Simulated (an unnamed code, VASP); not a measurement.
# Two plane-wave programs on AlRu

The input INCAR:

```
SYSTEM = AlRu
PREC     = Accurate       ! precision mode
ENCUT    = 600            ! plane-wave cutoff, eV
EDIFF    = 1E-6           ! SCF threshold, eV
ISMEAR   = 0              ! smearing method
SIGMA    = 0.1            ! smearing width, eV
LREAL    = .FALSE.        ! projectors in reciprocal space
LASPH    = .TRUE.         ! aspherical terms in the spheres
NELM     = 100            ! most SCF steps
ALGO     = Normal         ! electronic algorithm
ISIF     = 3              ! what is computed and relaxed
LWAVE    = .FALSE.        ! write WAVECAR
LCHARG   = .FALSE.        ! write CHGCAR
GGA      = PE             ! functional
IBRION   = 2              ! ionic algorithm
NSW      = 100            ! ionic steps
EDIFFG   = -0.005         ! ionic threshold
```

File KPOINTS:

```
Automatic mesh
0
G
  14 14 14
  0 0 0
```

Contents of POSCAR:

```
AlRu
1.0
    2.9824954400      0.0000000000      0.0000000000
    0.0000000000      2.9824954400      0.0000000000
    0.0000000000      0.0000000000      2.9824954400
Al Ru
1 1
Direct
    0.0000000000      0.0000000000      0.0000000000
    0.5000000000      0.5000000000      0.5000000000
```

Input for the unnamed code:

```yaml
crystal:
  lattice:
    - [2.98249544, 0.0, 0.0]
    - [0.0, 2.98249544, 0.0]
    - [0.0, 0.0, 2.98249544]
  atoms:
    - { symbol: Al, position: [0.0, 0.0, 0.0] }
    - { symbol: Ru, position: [0.5, 0.5, 0.5] }
basis:
  ecutwfc: 420
kpoints:
  mp_grid: { grid: [14, 14, 14] }
hamiltonian:
  xc: pbe
scf:
  occupations: { method: gaussian, width: 0.1 }
output:
  forces: true
  stress: true
  eigenvalues: true
relax:
  adjacent_minimum: "off"
  f_tol: 0.005
  max_steps: 80
  cell: { stress_tol: 0.05 }
```

The cell comes from a database or a generator and needn't be the stable form of this composition.

Alike in both runs: task relaxation of cell and atoms; functional PBE; k mesh 14 × 14 × 14; occupations gaussian, width 0.1 eV; no spin polarisation.

|  | VASP | unnamed code |
| --- | --- | --- |
| version | VASP 6.6.1 | unnamed code |
| potentials or method | VASP PAW PBE potentials, release 64 (Al, Ru_pv) | scalar-relativistic, plane waves, PAW |
| plane-wave cutoff (eV) | 600 | 420 |
| valence electrons in the cell | 17 | 19 |

|  | VASP | unnamed code | unnamed code less VASP |
| --- | --- | --- | --- |
| gap on the k mesh at the Fermi level, each at its own relaxed structure (eV) | none | none | - |
| relaxed volume (Å³/atom) | 13.55 | 13.56 | +0.005 |
| relaxed cell length with the largest relative difference (Å) | 3.004 | 3.004 | +0.0004 |
| energy change over the relaxation (meV/atom) | -4 | -4 | -0.1 |

A gap of «none» marks a metal or a gap that the smearing closes. The two sets of potentials don't hold the same shells in valence.

Run times:

|  | unnamed code | VASP |
| --- | --- | --- |
| wall time | 2.2 s | not given |
| run on | 2 threads | 1 core |
| processor | AMD EPYC 9R45 (Zen 5) | AMD EPYC 9R14 (Zen 4) |
| launch command | `dft run input.yaml --threads 2 --pin off --max-ram 5120MiB --backend cpu --events-out ev --progress --plain --runs-dir out` | `mpirun -np 1 vasp_std > vasp.out` |

Each run was timed once on a host shared with other jobs, which can slow it. The unnamed code's time covers its whole relaxation, of 4 steps. The unnamed code was a development build.
